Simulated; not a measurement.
# TiPt: the change of energy less free atoms and pressure with volume per atom

Results calculated with an electronic-structure code, not measured. Periodic Kohn-Sham DFT of a crystal at fixed atoms; pressure and stress are positive in compression; the energy is the free energy less that of spherical unpolarised free atoms; site moments are those in the method's own spheres, positive along +z.

Cell of the first row (space group Pm-3m, No. 221):
```
TiPt
1.0
      3.1268     0.0000     0.0000
      0.0000     3.1268     0.0000
      0.0000     0.0000     3.1268
Ti Pt
1 1
Direct
  0.50000 0.50000 0.50000
  0.00000 0.00000 0.00000
```

Settings of every row: method all-electron LAPW; functional PBEsol; relativity scalar; k mesh 10x10x10; filling fermi-dirac; smearing width 0.05 eV; basis error target 0.5 meV/atom; nucleus gaussian.

Atom start moment: 0 on all atoms.

Limits: no spin-orbit coupling on heavy atoms.

| row | volume per atom (Å³) | energy less free atoms (eV/atom) | pressure (GPa) |
| --- | --- | --- | --- |
| 1 | 15.286 | -7.8812 | 2.856 |
| 2 | 15.611 | ? | ? |
| 3 | 15.936 | -7.8755 | -5.34 |
| 4 | 16.099 | -7.8692 | -7.11 |
| 5 | 16.261 | -7.8611 | -8.78 |
| 6 | 16.424 | -7.8514 | -10.354 |
| 7 | 16.587 | -7.8401 | -11.84 |
| 8 | 16.912 | -7.8133 | -14.557 |
| 9 | 17.237 | -7.7812 | -16.969 |

Question: what energy less free atoms and pressure should row 2 give?

Worked fit of energy less free atoms. Take u = (V_r/V)^(2/3) − 1 with V_r = 16.343 Å³ an atom, which is twice the finite (Eulerian) strain; such expansions in the strain, on which the Birch-Murnaghan equation of state is built, carry the rest volume and the bulk modulus. The shown rows have u = 0.04558, 0.01695, 0.01008, 0.00336, -0.00329, -0.00983, -0.02256, -0.03488. Least squares give energy less free atoms = −7.85644 − 1.4647 × u + 20.004 × u² + 4.7 × u³ eV/atom; a parabola predicts inner rows, each left out in turn, worse (root mean square 7.8e-05 against 3.6e-05 eV/atom). All shown rows lie on it to the printed digit. Its lowest point lies at u = 0.0361, or V = 15.5 Å³ an atom, and the curvature there gives the bulk modulus at fixed shape and fractions, B = (4/9)(1 + u)² E″(u)/V = 202 GPa. The withheld row has u = 0.03102, so the fit gives −7.85644 − 1.4647 × (0.03102) + 20.004 × (0.03102)² + 4.7 × (0.03102)³ = -7.8825 eV/atom.

The calculation gave -7.8825 eV/atom. The fit meets it to the printed digit.

Worked fit of pressure. Take u = (V_r/V)^(2/3) − 1 with V_r = 16.343 Å³ an atom, which is twice the finite (Eulerian) strain; such expansions in the strain, on which the Birch-Murnaghan equation of state is built, carry the rest volume and the bulk modulus. The shown rows have u = 0.04558, 0.01695, 0.01008, 0.00336, -0.00329, -0.00983, -0.02256, -0.03488. Least squares give pressure = −9.5812 + 237.247 × u + 752.25 × u² + 643 × u³ GPa; a parabola predicts inner rows, each left out in turn, worse (root mean square 0.0099 against 0.0031 GPa). The rows lie off it by 0.000, 0.001, 0.003, -0.004, 0.000, 0.001, 0.001, -0.001. The pressure vanishes at u = 0.0361, or V = 15.5 Å³ an atom, and there the bulk modulus at fixed shape and fractions is B = −V dP/dV = (2/3)(1 + u) dP/du = 203 GPa. The withheld row has u = 0.03102, so the fit gives −9.5812 + 237.247 × (0.03102) + 752.25 × (0.03102)² + 643 × (0.03102)³ = -1.479 GPa.

The calculation gave -1.476 GPa. The fit lies 0.003 GPa (0.015 % of the column's range) below it; its largest miss of a shown row is 0.004 GPa.

Time and hardware: 9 timed runs behind this (inputs of 2 atoms) took 23 to 34 s of wall time each (median 24 s), on one thread of Arm Neoverse V2. Launch command: `dft run input.yaml --threads 1 --pin off --max-ram 3072MiB --backend cpu --events-out ev --progress --plain --runs-dir out`. The hosts were shared, so the times are rough. The program was a development build.
